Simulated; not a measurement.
# Polymorphs and borrowed structures of CdO2H2

CdO2H2 was placed in 9 structures, taken from a database of computed structures, borrowed from other compounds or built from prototypes, and relaxed with PBEsol and then r2SCAN+rVV10 in a plane-wave code, symmetry kept. Energies are static, from a final single point; gaps are the least over its mesh and special points. Computed values for non-magnetic cells; some structures come from databases, others from prototypes and may be hypothetical.

```
                          start   ends in  volume (Å³/atom)  energy, r2SCAN+rVV10 (meV/atom)  gap, r2SCAN+rVV10 (eV)     shaken (PBEsol)
    database cell P1 (10 atoms)        Cm              9.80                                0                    2.26          not tested
database cell P1 (10 atoms) (b)        Cm              9.80                                0                    2.26          not tested
            MnH2O2 type (No. 1)     P-3m1              9.70                                3                    2.24  returns (10 atoms)
         CaGa2P2 type (No. 194)  P6_3/mmc              8.53                             1113                    0.57          not tested
         BaAg2O2 type (No. 141)  I4_1/amd              8.01                              165                    1.75          not tested
         BaCu2S2 type (No. 139)    I4/mmm              7.07                              977                    0.58          not tested
         CaBe2N2 type (No. 140)    I4/mcm              9.16                              139                    1.34          not tested
  database cell P-3m1 (5 atoms)     P-3m1              9.70                                3                    2.24  returns (10 atoms)
         BaCu2O2 type (No. 141)  I4_1/amd              8.01                              165                    1.75          not tested
```
Energies count from the lowest cell; the last column tells what a randomly displaced small cell does when relaxed without symmetry, which tests only the distortions that fit it.

The two lowest cells, from database cell P1 (10 atoms) and database cell P-3m1 (5 atoms), differ by 3 meV an atom, too little for a functional to decide. Other structures, not tried here, could lie lower.

The start from database cell P1 (10 atoms) (b) relaxes into the same structure as database cell P1 (10 atoms). The start from MnH2O2 type (No. 1) relaxes into the same structure as database cell P-3m1 (5 atoms). The start from BaAg2O2 type (No. 141) relaxes into the same structure as BaCu2O2 type (No. 141).

The cells in order of energy (the first three):
- database cell P1 (10 atoms): Cm, 9.80 Å³ an atom. Cd is surrounded by 6 O at 2.24–2.43 Å; H is surrounded by 1 O at 0.97 Å; H is surrounded by 1 O at 0.98 Å; O is surrounded by 1 H at 0.97 Å and 4 Cd at 2.36–2.43 Å; O is surrounded by 1 H at 0.97 Å and 2 Cd at 2.37 Å; O is surrounded by 1 H at 0.98 Å and 3 Cd at 2.24–2.27 Å.
- database cell P-3m1 (5 atoms): P-3m1, 9.70 Å³ an atom. Around Cd lie 6 O at 2.30 Å; around H lie 1 O at 0.97 Å; around O lie 1 H at 0.97 Å and 3 Cd at 2.30 Å.
- CaBe2N2 type (No. 140): I4/mcm, 9.16 Å³ an atom. Cd is surrounded by 8 O at 2.46 Å; H is surrounded by 1 O at 0.96 Å; O is surrounded by 1 H at 0.96 Å and 4 Cd at 2.46 Å.

The lowest symmetric cell:
```xyz
10
Lattice="3.4052 -0.0332 0.0009 -0.1148 5.6596 -0.0666 -1.6460 -2.7532 5.1176" Properties=species:S:1:pos:R:3 pbc="T T T"
Cd    0.0439   -0.0111    1.5929
Cd    1.6889    2.8252    3.5250
H     1.6643    4.0131   -0.0142
H    -0.4404   -0.9520    5.1292
H     1.7703    0.0918    3.7050
H     0.0107    2.9116    1.4107
O     1.6740    4.9793   -0.0257
O    -1.4080   -1.0033    5.1297
O     1.7455    0.6464    2.8936
O    -0.0143    3.4851    2.2088
```

The runs are scalar-relativistic, without spin-orbit coupling.

Wall times with 5 to 10 atoms in the input: r2SCAN+rVV10 single point (9 runs), 4.6 to 72 s each; PBEsol relaxation (11 runs), 7.3 s to 1.8 min each; r2SCAN+rVV10 relaxation (9 runs), 24 s to 5.8 min each. They ran on 2 to 4 threads of various Arm Neoverse and Intel Xeon processors. Launch command of the longest: `dft run input.yaml --threads 4 --pin off --max-ram 4608MiB --backend cpu --events-out ev --progress --plain --runs-dir out`. This isn't a like-for-like benchmark. The hosts were shared, so the times are rough. The program was a development build.
